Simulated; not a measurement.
Theory: DFT PBE, scalar-relativistic, plane waves, PAW.

Cutoff 420 eV; k points 10×10×10 on the computed 2-atom cell (Γ-centred); Gaussian smearing, width 0.05 eV; no spin polarisation.

Structure with the computed forces (eV/Å) in the last three columns:

```xyz
2
Lattice="0.0000 2.9426 2.9636 3.0146 -0.0594 3.0230 3.0146 3.0021 -0.0594" Properties=species:S:1:pos:R:3:forces:R:3 pbc="T T T" pressure_GPa=-0.48
Mg   -0.1014    0.0000    0.0000    0.3100    0.0000    0.0000
Te    3.1160    2.9426    2.9636   -0.3100    0.0000    0.0000
```

Stress tensor (GPa, compression positive):

```
 0.93  0.00  0.00
 0.00 -1.01  1.15
 0.00  1.15 -1.37
```

This rock-salt form isn't the usual stable structure of the compound.

Cost: the PBE single point behind this (2 atoms in its input) took 13 s (wall time) on one thread (processor not recorded). The program was a development build.
